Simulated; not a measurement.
Molecular dynamics on a 1×1×1 supercell (4 atoms) of TlSbTe2 (R-3m), relaxed with r2SCAN. Forces come from PBE: Langevin thermostat and barostat (NPT), 1700 K, steps of 1.5 fs. Computed, non-magnetic; the trajectory is short and the cell small, so nothing here is a converged average.

```yaml
crystal:
  lattice:
    - [2.2345201715, 1.2901008226, 7.9035490552]
    - [-2.2345201715, 1.2901008226, 7.9035490552]
    - [0.0, -2.5802016451, 7.9035490552]
  atoms:
    - { symbol: Tl, position: [0.0, 0.0, 0.0] }
    - { symbol: Sb, position: [0.5, 0.5, 0.5] }
    - { symbol: Te, position: [0.2392017026, 0.2392017026, 0.2392017026] }
    - { symbol: Te, position: [0.7607982974, 0.7607982974, 0.7607982974] }
kpoints:
  mp_grid: { grid: [4, 4, 4] }
hamiltonian:
  xc: pbe
scf:
  occupations: { method: fermi_dirac, width: 0.146 }
md:
  ensemble: npt_langevin
  temperature: 1700
  timestep: 1.5
  n_steps: 30
  initial_velocities: maxwell_boltzmann
  seed: 9254
```

Run as `dft run input.yaml --threads 4 --pin off --max-ram 3686MiB --backend cpu --events-out ev --progress --plain --runs-dir out`. It took 3.4 min on 4 threads of Arm Neoverse N1 (shared host), load about 0.9 per core; peak host memory 0.62 GiB.

```
step  t (fs)  T (K)  free energy F from step 0 (meV/atom)  kinetic energy (meV/atom)  pressure (GPa)  volume (Å³/atom)  largest force (eV/Å)
   0       0   1275                                   0.0                      164.8            0.97             34.18                  0.04
   1     1.5   1443                                   0.1                      186.6            1.04             34.17                  0.05
   2       3   1426                                   0.3                      184.3            1.05             34.16                  0.07
   3     4.5   1583                                   0.7                      204.7            1.16             34.13                  0.11
   4       6   1478                                   1.3                      191.0            1.18             34.09                  0.14
   5     7.5   1611                                   2.0                      208.2            1.30             34.04                  0.17
   6       9   1790                                   2.9                      231.4            1.47             33.99                  0.20
   7    10.5   1660                                   4.0                      214.6            1.51             33.93                  0.23
   8      12   1645                                   5.3                      212.6            1.63             33.86                  0.26
   9    13.5   1575                                   6.7                      203.6            1.73             33.79                  0.29
  10      15   1469                                   8.3                      189.9            1.81             33.72                  0.32
  11    16.5   1368                                  10.2                      176.8            1.89             33.65                  0.35
  12      18   1183                                  12.1                      152.9            1.94             33.58                  0.39
  13    19.5   1340                                  14.3                      173.2            2.15             33.50                  0.42
  14      21   1239                                  17.0                      160.1            2.29             33.39                  0.46
  15    22.5   1340                                  20.0                      173.2            2.54             33.26                  0.50
  16      24   1402                                  23.2                      181.2            2.78             33.12                  0.54
  17    25.5   1521                                  26.4                      196.6            3.03             32.99                  0.57
  18      27   1436                                  29.7                      185.6            3.18             32.87                  0.60
  19    28.5   1157                                  33.3                      149.6            3.27             32.74                  0.63
  20      30    996                                  37.3                      128.8            3.43             32.60                  0.67
  21    31.5    754                                  41.3                       97.4            3.55             32.48                  0.71
  22      33    760                                  45.6                       98.3            3.78             32.35                  0.75
  23    34.5    880                                  49.8                      113.7            4.06             32.22                  0.78
  24      36    919                                  53.3                      118.8            4.25             32.12                  0.81
  25    37.5   1076                                  56.2                      139.0            4.45             32.04                  0.83
  26      39   1014                                  58.8                      131.0            4.54             31.97                  0.84
  27    40.5   1013                                  61.3                      131.0            4.65             31.90                  0.85
  28      42   1208                                  63.3                      156.2            4.83             31.84                  0.84
  29    43.5   1288                                  65.0                      166.5            4.94             31.80                  0.84
  30      45   1073                                  66.5                      138.7            4.91             31.76                  0.83
```

The temperature starts at 1275 K, is lowest at step 21 (754 K, 31.5 fs) and ends at 1073 K. The first value is 3/4 of the setting, since velocities are drawn without the motion of the centre of mass and T is counted over all atoms.

Positions (Å) and forces (eV/Å) at step 30:
```
cell (Å): 2.181 1.259 7.713; -2.181 1.259 7.713; 0.000 -2.518 7.713
Tl   0.184  -0.137   0.018    -0.276   0.265   0.148
Sb   0.063   0.200  11.658    -0.277  -0.584  -0.525
Te  -0.054  -0.097   5.600     0.377   0.408   0.498
Te  -0.084   0.022  17.613     0.176  -0.089  -0.122
```
